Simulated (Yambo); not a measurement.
# CdS (Greenockite) (P6_3mc) in Yambo: a series of runs, part 2 of 3

Yambo 5.3.0. Earlier steps stand in the parts before.

### 4 Optical spectrum, PBE

File optics2.in:

```
optics
chi
Chimod= "HARTREE"
% BndsRnXd
 1 | 51 |
%
NGsBlkXd= 3 Ry
% LongDrXd
 0 | 0 | 1 |
%
% QpntsRXd
 1 | 1 |
%
% EnRngeXd
 0 | 20 | eV
%
% DmRngeXd
 0.1 | 0.1 | eV
%
ETStpsXd= 200
```

File scf.in:

```
&CONTROL
  calculation = 'scf'
  prefix = 'pwscf'
  outdir = './tmp'
  pseudo_dir = './pseudo'
/
&SYSTEM
  ibrav = 0
  nat = 4
  ntyp = 2
  ecutwfc = 102
  nbnd = 36
  occupations = 'smearing'
  smearing = 'fd'
  degauss = 0.00367493
  force_symmorphic = .true.
/
&ELECTRONS
  conv_thr = 8d-10
  electron_maxstep = 120
  mixing_beta = 0.5
/
ATOMIC_SPECIES
Cd   112.4140 Cd.upf
S     32.0600 S.upf
CELL_PARAMETERS angstrom
   4.1500000000    0.0000000000    0.0000000000
  -2.0750000000    3.5940054257    0.0000000000
   0.0000000000    0.0000000000    6.7370000000
ATOMIC_POSITIONS crystal
Cd     0.6666666667    0.3333333333    0.5000000000
Cd     0.3333333333    0.6666666667    0.0000000000
S      0.6666666667    0.3333333333    0.8750000000
S      0.3333333333    0.6666666667    0.3750000000
K_POINTS automatic
6 6 4 0 0 0
```

File nscf.in:

```
&CONTROL
  calculation = 'nscf'
  prefix = 'pwscf'
  outdir = './tmp'
  pseudo_dir = './pseudo'
/
&SYSTEM
  ibrav = 0
  nat = 4
  ntyp = 2
  ecutwfc = 102
  nbnd = 56
  occupations = 'fixed'
  force_symmorphic = .true.
/
&ELECTRONS
  conv_thr = 1d-08
  diago_full_acc = .true.
  diago_thr_init = 1d-06
/
ATOMIC_SPECIES
Cd   112.4140 Cd.upf
S     32.0600 S.upf
CELL_PARAMETERS angstrom
   4.1500000000    0.0000000000    0.0000000000
  -2.0750000000    3.5940054257    0.0000000000
   0.0000000000    0.0000000000    6.7370000000
ATOMIC_POSITIONS crystal
Cd     0.6666666667    0.3333333333    0.5000000000
Cd     0.3333333333    0.6666666667    0.0000000000
S      0.6666666667    0.3333333333    0.8750000000
S      0.3333333333    0.6666666667    0.3750000000
K_POINTS automatic
6 6 4 0 0 0
```

Potentials or basis: PseudoDojo 0.4.1 SR PBE standard.

On the command line:

```bash
> OMP_NUM_THREADS=1 pw.x -in scf.in > scf.out
> OMP_NUM_THREADS=1 pw.x -in nscf.in > nscf.out
> cd tmp/pwscf.save; p2y; mv SAVE ../..; cd ../..
> OMP_NUM_THREADS=1 yambo
> OMP_NUM_THREADS=1 yambo -F optics2.in -J optics2 -C optics2_out
```

Yambo's report:

```text
[... sections 02.01 to 02.04 as in the set-up run ...]

  [02.05] Energies & Occupations
  ==============================

  [X] === General ===
  [X] Electronic Temperature                        :  0.000000  0.000000 [eV K]
  [X] Bosonic    Temperature                        :  0.000000  0.000000 [eV K]
  [X] Finite Temperature mode                       : no
  [X] El. density                                   :  0.51750E+24 [cm-3]
  [X] Fermi Level                                   :  6.801628 [eV]

  [X] === Gaps and Widths ===
  [X] Conduction Band Min                           :  1.195572 [eV]
  [X] Valence Band Max                              :  0.000000 [eV]
  [X] Filled Bands                                  :  26
  [X] Empty Bands                                   :   27   56
  [X] Direct Gap                                    :  1.195572 [eV]
  [X] Direct Gap localized at k                     :  1
  [X] Indirect Gap                                  :  1.195572 [eV]
  [X] Indirect Gap between kpts                     :  1  1
  [X] Last valence band width                       :  1.587683 [eV]
  [X] 1st conduction band width                     :  3.571840 [eV]

 [03] Transferred momenta grid and indexing
 ==========================================

 IBZ Q-points                                      :  24
 BZ  Q-points                                      :  144

 K/Q-points units:
 rlu = crystal or reduced units; cc = cartesian coordinates; iku = interal k-units

 Q [ 1]         [rlu]:  0.000000  0.000000  0.000000
 Q [ 2]         [rlu]:  0.000000  0.000000  0.250000
 Q [ 3]         [rlu]:  0.000000  0.000000 -0.500000
 Q [ 4]         [rlu]: -0.34691E-18  0.16667       0.0000
 Q [ 5]         [rlu]: -0.34691E-18  0.16667      0.25000
 Q [ 6]         [rlu]: -0.34691E-18  0.16667     -0.50000
 Q [ 7]         [rlu]: -0.69381E-18  0.33333       0.0000
 Q [ 8]         [rlu]: -0.69381E-18  0.33333      0.25000
 Q [ 9]         [rlu]: -0.69381E-18  0.33333     -0.50000
 Q [10]         [rlu]:  0.10407E-17 -0.50000       0.0000
 Q [11]         [rlu]:  0.10407E-17 -0.50000      0.25000
 Q [12]         [rlu]:  0.10407E-17 -0.50000     -0.50000
 Q [13]         [rlu]:  0.166667  0.166667  0.000000
 Q [14]         [rlu]:  0.166667  0.166667  0.250000
 Q [15]         [rlu]:  0.166667  0.166667 -0.500000
 Q [16]         [rlu]:  0.166667  0.333333  0.000000
 Q [17]         [rlu]:  0.166667  0.333333  0.250000
 Q [18]         [rlu]:  0.166667  0.333333 -0.500000
 Q [19]         [rlu]:  0.333333  0.333333  0.000000
 Q [20]         [rlu]:  0.333333  0.333333  0.250000
 Q [21]         [rlu]:  0.333333  0.333333 -0.500000
 Q [22]         [rlu]:  0.34691E-18 -0.16667      0.25000
 Q [23]         [rlu]:  0.69381E-18 -0.33333      0.25000
 Q [24]         [rlu]: -0.166667 -0.333333  0.250000

 [WARNING] [Xd] User bands 1-51 break level degeneracy

 [04] Dipoles
 ============

  [04.01] Setup: observables and procedures
  =========================================

  [WARNING] [x,Vnl] slows the Dipoles computation. To neglect it rename the ns.kb_pp file
  [WF-Oscillators/G space/Transverse up loader] Normalization (few states)  min/max  :  0.86736E-18   1.0000

  [WR./optics2//ndb.dipoles]------------------------------------------------------
   Brillouin Zone Q/K grids (IBZ/BZ)                :   24  144   24  144
   RL vectors                                       :  13861 [WF]
   Fragmentation                                    : yes
   Electronic Temperature                           :  0.000000 [K]
   Bosonic    Temperature                           :  0.000000 [K]
   DIP band range                                   :    1   51
   DIP band range limits                            :  26  27
   DIP e/h energy range                             : -1.000000 -1.000000 [eV]
   RL vectors in the sum                            :  13861
   [r,Vnl] included                                 : yes
   Bands ordered                                    : yes
   Direct v evaluation                              : no
   Approach used                                    : G-space v
   Dipoles computed                                 : R V P [G-space]
   Wavefunctions                                    : Perdew, Burke & Ernzerhof(X)+Perdew, Burke & Ernzerhof(C)

  [WARNING] [r,Vnl^pseudo] included in position and velocity dipoles.

  [WARNING] In case H contains other non local terms, these are neglected

 [05] Optics
 ===========

 [X-CG] R(p) Tot o/o(of R):    7172   93600     100
```

Run time: 6.5 min. Hardware: 1 thread of Arm Neoverse V2, shared host; peak memory 0.88 GiB.

Results:

```yaml
Band_gap_on_the_k_mesh_mean-field_level: 1.20 eV, direct
Electronic_dielectric_constant_along_the_field: 6.13
Electronic_dielectric_constant_along_the_field_independent_particles: 6.72
```

Dielectric function (along the field direction of the input):
```csv
energy (eV),real part,imaginary part
0.30,6.20,0.16
0.90,7.16,0.54
1.61,4.78,0.53
2.31,7.50,0.93
3.02,6.25,1.07
3.62,6.57,1.08
4.32,2.05,5.47
5.03,3.79,8.05
5.73,-0.09,2.22
6.33,2.32,3.60
7.04,-0.67,4.98
7.74,1.59,5.61
8.44,-1.67,3.57
9.05,-0.82,2.12
9.75,-0.67,2.22
10.45,-0.84,2.54
11.16,-0.20,1.50
11.76,0.15,1.45
12.46,-0.01,1.01
13.17,0.21,0.78
13.87,0.33,1.03
14.47,0.26,1.32
15.18,0.11,0.96
15.88,0.17,0.60
16.58,0.22,0.74
17.19,0.33,0.54
17.89,0.48,0.51
18.59,0.63,0.47
19.30,0.53,0.57
20.00,0.53,0.63
```

Caveat: spectra need much finer meshes, so this one isn't converged; these spectra lack excitons.

### 5 Optical spectrum, PBE

File optics3.in:

```
optics
chi
Chimod= "HARTREE"
% BndsRnXd
 1 | 51 |
%
NGsBlkXd= 3 Ry
% LongDrXd
 1 | 1 | 0 |
%
% QpntsRXd
 1 | 1 |
%
% EnRngeXd
 0 | 20 | eV
%
% DmRngeXd
 0.1 | 0.1 | eV
%
ETStpsXd= 200
```

scf.in is that of step 4.

nscf.in is that of step 4.

Potentials or basis: PseudoDojo 0.4.1 SR PBE standard.

On the command line:

```bash
> OMP_NUM_THREADS=1 pw.x -in scf.in > scf.out
> OMP_NUM_THREADS=1 pw.x -in nscf.in > nscf.out
> cd tmp/pwscf.save; p2y; mv SAVE ../..; cd ../..
> OMP_NUM_THREADS=1 yambo
> OMP_NUM_THREADS=1 yambo -F optics3.in -J optics3 -C optics3_out
```

Yambo's report:

```text
[... sections 02.01 to 02.04 as in the set-up run ...]

  [02.05] Energies & Occupations
  ==============================

  [X] === General ===
  [X] Electronic Temperature                        :  0.000000  0.000000 [eV K]
  [X] Bosonic    Temperature                        :  0.000000  0.000000 [eV K]
  [X] Finite Temperature mode                       : no
  [X] El. density                                   :  0.51750E+24 [cm-3]
  [X] Fermi Level                                   :  6.801628 [eV]

  [X] === Gaps and Widths ===
  [X] Conduction Band Min                           :  1.195572 [eV]
  [X] Valence Band Max                              :  0.000000 [eV]
  [X] Filled Bands                                  :  26
  [X] Empty Bands                                   :   27   56
  [X] Direct Gap                                    :  1.195572 [eV]
  [X] Direct Gap localized at k                     :  1
  [X] Indirect Gap                                  :  1.195572 [eV]
  [X] Indirect Gap between kpts                     :  1  1
  [X] Last valence band width                       :  1.587683 [eV]
  [X] 1st conduction band width                     :  3.571840 [eV]

[... 37 lines left out ...]
 ============

  [04.01] Setup: observables and procedures
  =========================================

  [WARNING] [x,Vnl] slows the Dipoles computation. To neglect it rename the ns.kb_pp file
  [WF-Oscillators/G space/Transverse up loader] Normalization (few states)  min/max  :  0.86736E-18   1.0000

  [WR./optics3//ndb.dipoles]------------------------------------------------------
   Brillouin Zone Q/K grids (IBZ/BZ)                :   24  144   24  144
   RL vectors                                       :  13861 [WF]
   Fragmentation                                    : yes
   Electronic Temperature                           :  0.000000 [K]
   Bosonic    Temperature                           :  0.000000 [K]
   DIP band range                                   :    1   51
   DIP band range limits                            :  26  27
   DIP e/h energy range                             : -1.000000 -1.000000 [eV]
   RL vectors in the sum                            :  13861
   [r,Vnl] included                                 : yes
   Bands ordered                                    : yes
   Direct v evaluation                              : no
   Approach used                                    : G-space v
   Dipoles computed                                 : R V P [G-space]
   Wavefunctions                                    : Perdew, Burke & Ernzerhof(X)+Perdew, Burke & Ernzerhof(C)

  [WARNING] [r,Vnl^pseudo] included in position and velocity dipoles.

  [WARNING] In case H contains other non local terms, these are neglected

 [05] Optics
 ===========

 [X-CG] R(p) Tot o/o(of R):    7172   93600     100
```

Wall time 6.5 min (1 thread of Arm Neoverse V2, shared host); peak memory 0.88 GiB.

Results:

```
Band gap on the k mesh, mean-field level                              : 1.20 eV, direct
Electronic dielectric constant along the field                        : 6.23
Electronic dielectric constant along the field, independent particles : 6.83
```

Dielectric function (along the field direction of the input):
```
energy (eV)  real part  imaginary part
       0.30       6.31            0.18
       0.80       7.02            0.43
       1.31       3.52            2.47
       1.81       6.02            0.48
       2.31       5.64            1.95
       2.81       6.30            1.01
       3.32       4.58            3.37
       3.82       7.26            2.28
       4.32       3.39            5.28
       4.82       1.54            7.63
       5.33       3.10            5.43
       5.83       0.73            3.58
       6.33       3.37            3.19
       6.83       1.50            4.93
       7.34       0.34            4.33
       7.84       0.68            4.48
       8.34      -1.38            4.78
       8.84      -1.39            2.79
       9.35      -0.42            2.58
       9.85      -0.66            2.30
      10.35      -0.25            1.56
      10.85      -0.16            1.37
      11.36      -0.13            1.36
      11.86      -0.10            1.77
      12.36      -0.32            1.01
      12.86      -0.13            1.02
      13.37       0.09            0.73
      13.87       0.30            0.99
      14.37       0.34            0.90
      14.87       0.14            0.87
      15.38       0.09            0.67
      15.88       0.22            0.66
      16.38       0.44            0.60
      16.88       0.39            0.53
      17.39       0.48            0.60
      17.89       0.49            0.60
      18.39       0.42            0.58
      18.89       0.60            0.54
      19.40       0.59            0.67
      20.00       0.49            0.68
```

Caveat: spectra need much finer meshes, so this one isn't converged; these spectra lack excitons.

### 6 Optical spectrum, PBE

File optics4.in:

```
optics
chi
Chimod= "HARTREE"
% BndsRnXd
 1 | 51 |
%
NGsBlkXd= 3 Ry
% LongDrXd
 1 | 1 | 1 |
%
% QpntsRXd
 1 | 1 |
%
% EnRngeXd
 0 | 20 | eV
%
% DmRngeXd
 0.1 | 0.1 | eV
%
ETStpsXd= 200
```

scf.in is that of step 5.

nscf.in is that of step 5.

Potentials or basis: PseudoDojo 0.4.1 SR PBE standard.

On the command line:

```bash
> OMP_NUM_THREADS=1 pw.x -in scf.in > scf.out
> OMP_NUM_THREADS=1 pw.x -in nscf.in > nscf.out
> cd tmp/pwscf.save; p2y; mv SAVE ../..; cd ../..
> OMP_NUM_THREADS=1 yambo
> OMP_NUM_THREADS=1 yambo -F optics4.in -J optics4 -C optics4_out
```

Yambo's report:

```text
[... sections 02.01 to 02.04 as in the set-up run ...]

  [02.05] Energies & Occupations
  ==============================

  [X] === General ===
  [X] Electronic Temperature                        :  0.000000  0.000000 [eV K]
  [X] Bosonic    Temperature                        :  0.000000  0.000000 [eV K]
  [X] Finite Temperature mode                       : no
  [X] El. density                                   :  0.51750E+24 [cm-3]
  [X] Fermi Level                                   :  6.801628 [eV]

  [X] === Gaps and Widths ===
  [X] Conduction Band Min                           :  1.195572 [eV]
  [X] Valence Band Max                              :  0.000000 [eV]
  [X] Filled Bands                                  :  26
  [X] Empty Bands                                   :   27   56
  [X] Direct Gap                                    :  1.195572 [eV]
  [X] Direct Gap localized at k                     :  1
  [X] Indirect Gap                                  :  1.195572 [eV]
  [X] Indirect Gap between kpts                     :  1  1
  [X] Last valence band width                       :  1.587683 [eV]
  [X] 1st conduction band width                     :  3.571840 [eV]

 [03] Transferred momenta grid and indexing
 ==========================================

 IBZ Q-points                                      :  24
 BZ  Q-points                                      :  144

 K/Q-points units:
 rlu = crystal or reduced units; cc = cartesian coordinates; iku = interal k-units

 Q [ 1]         [rlu]:  0.000000  0.000000  0.000000
 Q [ 2]         [rlu]:  0.000000  0.000000  0.250000
 Q [ 3]         [rlu]:  0.000000  0.000000 -0.500000
 Q [ 4]         [rlu]: -0.34691E-18  0.16667       0.0000
 Q [ 5]         [rlu]: -0.34691E-18  0.16667      0.25000
 Q [ 6]         [rlu]: -0.34691E-18  0.16667     -0.50000
 Q [ 7]         [rlu]: -0.69381E-18  0.33333       0.0000
 Q [ 8]         [rlu]: -0.69381E-18  0.33333      0.25000
 Q [ 9]         [rlu]: -0.69381E-18  0.33333     -0.50000
 Q [10]         [rlu]:  0.10407E-17 -0.50000       0.0000
 Q [11]         [rlu]:  0.10407E-17 -0.50000      0.25000
 Q [12]         [rlu]:  0.10407E-17 -0.50000     -0.50000
 Q [13]         [rlu]:  0.166667  0.166667  0.000000
 Q [14]         [rlu]:  0.166667  0.166667  0.250000
 Q [15]         [rlu]:  0.166667  0.166667 -0.500000
 Q [16]         [rlu]:  0.166667  0.333333  0.000000
 Q [17]         [rlu]:  0.166667  0.333333  0.250000
 Q [18]         [rlu]:  0.166667  0.333333 -0.500000
 Q [19]         [rlu]:  0.333333  0.333333  0.000000
 Q [20]         [rlu]:  0.333333  0.333333  0.250000
 Q [21]         [rlu]:  0.333333  0.333333 -0.500000
 Q [22]         [rlu]:  0.34691E-18 -0.16667      0.25000
 Q [23]         [rlu]:  0.69381E-18 -0.33333      0.25000
 Q [24]         [rlu]: -0.166667 -0.333333  0.250000

 [WARNING] [Xd] User bands 1-51 break level degeneracy

 [04] Dipoles
 ============

  [04.01] Setup: observables and procedures
  =========================================

  [WARNING] [x,Vnl] slows the Dipoles computation. To neglect it rename the ns.kb_pp file
  [WF-Oscillators/G space/Transverse up loader] Normalization (few states)  min/max  :  0.86736E-18   1.0000

  [WR./optics4//ndb.dipoles]------------------------------------------------------
   Brillouin Zone Q/K grids (IBZ/BZ)                :   24  144   24  144
   RL vectors                                       :  13861 [WF]
   Fragmentation                                    : yes
   Electronic Temperature                           :  0.000000 [K]
   Bosonic    Temperature                           :  0.000000 [K]
   DIP band range                                   :    1   51
   DIP band range limits                            :  26  27
   DIP e/h energy range                             : -1.000000 -1.000000 [eV]
   RL vectors in the sum                            :  13861
   [r,Vnl] included                                 : yes
   Bands ordered                                    : yes
   Direct v evaluation                              : no
   Approach used                                    : G-space v
   Dipoles computed                                 : R V P [G-space]
   Wavefunctions                                    : Perdew, Burke & Ernzerhof(X)+Perdew, Burke & Ernzerhof(C)

  [WARNING] [r,Vnl^pseudo] included in position and velocity dipoles.

  [WARNING] In case H contains other non local terms, these are neglected

 [05] Optics
 ===========

 [X-CG] R(p) Tot o/o(of R):    7172   93600     100
```

Wall time 6.5 min (1 thread of Arm Neoverse V2, shared host); peak memory 0.88 GiB.

Results:

| Item | Value |
| --- | --- |
| Band gap on the k mesh, mean-field level | 1.20 eV, direct |
| Electronic dielectric constant along the field | 6.20 |
| Electronic dielectric constant along the field, independent particles | 6.80 |

Dielectric function (along the field direction of the input):
```csv
energy (eV),real part,imaginary part
0.30,6.27,0.17
1.31,3.49,2.92
2.31,6.26,1.61
3.32,4.64,3.58
4.42,3.66,4.26
5.43,2.40,5.73
6.43,4.06,4.31
7.54,1.44,4.04
8.54,-1.16,3.73
9.55,-0.37,2.19
10.65,-0.66,1.42
11.66,0.02,1.48
12.66,-0.03,1.05
13.77,0.34,0.96
14.77,0.03,0.88
15.78,0.23,0.67
16.88,0.36,0.51
17.89,0.49,0.57
18.89,0.59,0.56
20.00,0.50,0.66
```

Caveat: spectra need much finer meshes, so this one isn't converged; these spectra lack excitons.

[end of part 2 of 3]
